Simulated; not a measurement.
## Bands of V

```
V
1.0
    -1.49120    1.49120    1.49120
     1.49120   -1.49120    1.49120
     1.49120    1.49120   -1.49120
V
1
Direct
  0.00000 0.00000 0.00000
```

Structure from Materials Project entry mp-146 (possibly hypothetical), not relaxed further.

Spin polarisation is left out, and whether a magnetic state lies lower isn't shown here.

All numbers below come from DFT, r2SCAN, all-electron LAPW, scalar-relativistic.

Numerical set-up: a Γ-centred 15×15×15 k mesh, Fermi–Dirac smearing of 0.03 eV, basis error target 0.25 meV/atom, no spin polarisation.

Points in fractions of the reciprocal vectors of this cell: Γ (0, 0, 0), H (0.5, -0.5, 0.5), N (0, 0, 0.5), P (0.25, 0.25, 0.25). The path joins them by straight lines in the order Γ–H–N–Γ–P–H–P–N; legs that retrace an earlier one aren't tabulated. Energies are in eV from the Fermi level.

Question: Metal or insulator at this level of theory?

Answer: No gap opens: metallic or semimetallic.

Question: Tabulate bands 2 to 9, counted from the lowest band of the run, along the path.

Answer: 
| k (1/Å) | point | band 2 | band 3 | band 4 | band 5 | band 6 | band 7 | band 8 | band 9 |
| --- | --- | --- | --- | --- | --- | --- | --- | --- | --- |
| 0.00 | Γ | -38.42 | -38.42 | -38.42 | -7.10 | 0.49 | 0.49 | 0.49 | 2.71 |
| 0.53 |  | -38.62 | -38.51 | -38.51 | -5.83 | 0.45 | 0.45 | 0.95 | 1.68 |
| 1.05 |  | -38.95 | -38.74 | -38.74 | -3.18 | -0.54 | 0.92 | 0.92 | 2.12 |
| 1.58 |  | -39.08 | -38.98 | -38.98 | -2.61 | -2.46 | 2.50 | 2.50 | 3.39 |
| 2.11 | H | -39.09 | -39.09 | -39.09 | -3.18 | -3.18 | 3.96 | 3.96 | 3.96 |
| 2.48 |  | -39.13 | -39.03 | -38.99 | -2.84 | -2.80 | 2.79 | 3.02 | 4.01 |
| 2.85 |  | -39.25 | -38.91 | -38.77 | -2.40 | -1.71 | 0.82 | 1.71 | 4.16 |
| 3.22 |  | -39.36 | -38.78 | -38.53 | -2.95 | -0.64 | -0.02 | 2.10 | 4.31 |
| 3.60 | N | -39.40 | -38.72 | -38.43 | -3.39 | -1.17 | 1.56 | 2.68 | 3.09 |
| 3.97 |  | -39.27 | -38.68 | -38.43 | -3.54 | -0.96 | 0.45 | 2.59 | 3.00 |
| 4.34 |  | -38.92 | -38.58 | -38.43 | -4.81 | -0.40 | -0.01 | 2.19 | 2.33 |
| 4.71 |  | -38.57 | -38.47 | -38.42 | -6.45 | 0.21 | 0.39 | 0.95 | 2.44 |
| 5.09 | Γ | -38.42 | -38.42 | -38.42 | -7.10 | 0.49 | 0.49 | 0.49 | 2.71 |
| 5.54 |  | -38.65 | -38.45 | -38.45 | -6.14 | 0.13 | 0.13 | 1.31 | 2.57 |
| 6.00 |  | -39.06 | -38.54 | -38.54 | -3.78 | -0.78 | -0.78 | 2.71 | 2.71 |
| 6.45 |  | -39.18 | -38.71 | -38.71 | -1.53 | -1.34 | -1.34 | 3.03 | 3.03 |
| 6.91 | P | -38.91 | -38.91 | -38.91 | -1.23 | -1.23 | -1.23 | 3.16 | 3.16 |
| 7.37 |  | -39.06 | -39.06 | -38.58 | -1.80 | -0.99 | -0.99 | 3.01 | 3.01 |
| 7.82 |  | -39.12 | -39.12 | -38.60 | -1.53 | -1.53 | -0.84 | 2.98 | 2.98 |
| 8.28 |  | -39.10 | -39.10 | -38.91 | -2.65 | -2.65 | 1.90 | 3.55 | 3.55 |
| 8.74 | H | -39.09 | -39.09 | -39.09 | -3.18 | -3.18 | 3.96 | 3.96 | 3.96 |
| 10.56 | P | -38.91 | -38.91 | -38.91 | -1.23 | -1.23 | -1.23 | 3.16 | 3.16 |
| 10.82 |  | -39.10 | -38.88 | -38.72 | -1.60 | -1.41 | -0.76 | 3.08 | 3.15 |
| 11.09 |  | -39.26 | -38.82 | -38.57 | -2.40 | -1.36 | 0.01 | 2.90 | 3.13 |
| 11.35 |  | -39.37 | -38.75 | -38.47 | -3.11 | -1.24 | 0.96 | 2.74 | 3.10 |
| 11.61 | N | -39.40 | -38.72 | -38.43 | -3.39 | -1.17 | 1.56 | 2.68 | 3.09 |

The run behind this took 13 s (wall time) on one thread (processor not recorded). Command: `dft run input.yaml --threads 1 --pin off --max-ram 2048MiB --backend cpu --events-out ev --progress --plain --runs-dir out`. The program was a development build.
